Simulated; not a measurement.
Wanted: the native input for a run.

- Task: single point
- Functional: PBE
- Potentials or basis: all-electron LAPW, scalar-relativistic
- Cutoff: 406 eV (chosen from the basis error)
- Basis error allowed: 0.002 eV/atom
- k mesh: 10 × 10 × 5
- Occupations: gaussian, width 0.016 eV
- Spin: no spin polarisation

The system is CuO (Tenorite).

```
CELL_PARAMETERS angstrom
2.34185 -1.71130 0.00000
2.34185 1.71130 0.00000
-0.85003 0.00000 5.05787
ATOMIC_POSITIONS crystal
Cu 0.50000 0.00000 0.50000
Cu 0.00000 0.50000 0.00000
O 0.41840 0.58160 0.75000
O 0.58160 0.41840 0.25000
```

These files were run (other wordings do the same):

input.yaml

```yaml
crystal:
  lattice:
    - [2.34185, -1.7113, 0.0]
    - [2.34185, 1.7113, 0.0]
    - [-0.8500274268, 0.0, 5.0578693947]
  atoms:
    - { symbol: Cu, position: [0.5, 0.0, 0.5] }
    - { symbol: Cu, position: [0.0, 0.5, 0.0] }
    - { symbol: O, position: [0.4184, 0.5816, 0.75] }
    - { symbol: O, position: [0.5816, 0.4184, 0.25] }
kpoints:
  mp_grid: { grid: [10, 10, 5] }
scf:
  occupations: { method: gaussian, width: 0.016 }
hamiltonian:
  xc: pbe
  pseudopotentials: { kind: all_electron, lapw: { basis_error: 0.002 } }
output:
  forces: true
  stress: true
  eigenvalues: true
```

Potentials or basis: all-electron LAPW, scalar-relativistic.

Launch:

```console
$ dft run input.yaml --threads 2 --pin off --max-ram 6144MiB --backend cpu --events-out ev --progress --plain --runs-dir out
```

Results of the run:

| Quantity | Value |
| --- | --- |
| Pressure | 5.7 GPa |
| Largest force | 0.259 eV/Å |
| Band gap on the k mesh | none (metal or under the smearing width) |

Caveat: the run has no spin polarisation; semilocal functionals often make such compounds metallic where correlation or magnetic order opens a gap, which also shifts bond lengths.

It took 43 s on 2 threads of Intel(R) Xeon(R) Processor @ 2.70GHz (shared host), peak memory 0.85 GiB.
